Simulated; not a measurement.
# NiPt: tuning threads

The system is NiPt.

```
CELL_PARAMETERS angstrom
2.70994 0.00000 0.00000
0.00000 2.70994 0.00000
0.00000 0.00000 3.57832
ATOMIC_POSITIONS crystal
Pt 0.00000 0.00000 0.00000
Ni 0.50000 0.50000 0.50000
```

The cell comes from a database or a generator and needn't be the stable form of this composition.

| Property | Result |
| --- | --- |
| Program | unnamed code |
| Task | tuning run |
| Functional | PBE |
| Potentials or basis | all-electron LAPW, scalar-relativistic |
| Cutoff | 270 eV (chosen from the basis error) |
| Basis error allowed | 0.002 eV/atom |
| k mesh | 10 × 10 × 8 |
| Occupations | fermi-dirac, width 0.05 eV |
| Spin | collinear spin, ferromagnetic start |
| Starting moments | [0.0, 1.0] μB |

These are the settings of the first run; the series varies threads, with any setting tied to it.

Hardware: Arm Neoverse N1.

```csv
threads,energy less the last converged row (meV/atom),SCF cycles,wall time (s),peak memory (GiB)
56,0.00,16,8.7,1.2
32,0.00,16,9.4,1
16,0.00,16,14,0.88
8,0.00,16,23,0.81
4,0.00,16,42,0.78
2,0.00,16,80,0.76
1,0.00,16,160,0.76
```

Fastest here: 56 (8.7 s), level within noise with 32; slowest of those that converged: 1 (160 s). These are single runs, one after another on one machine, so differences under about a fifth mean little.

Spin-orbit coupling is left out, which matters for the levels of Pt.
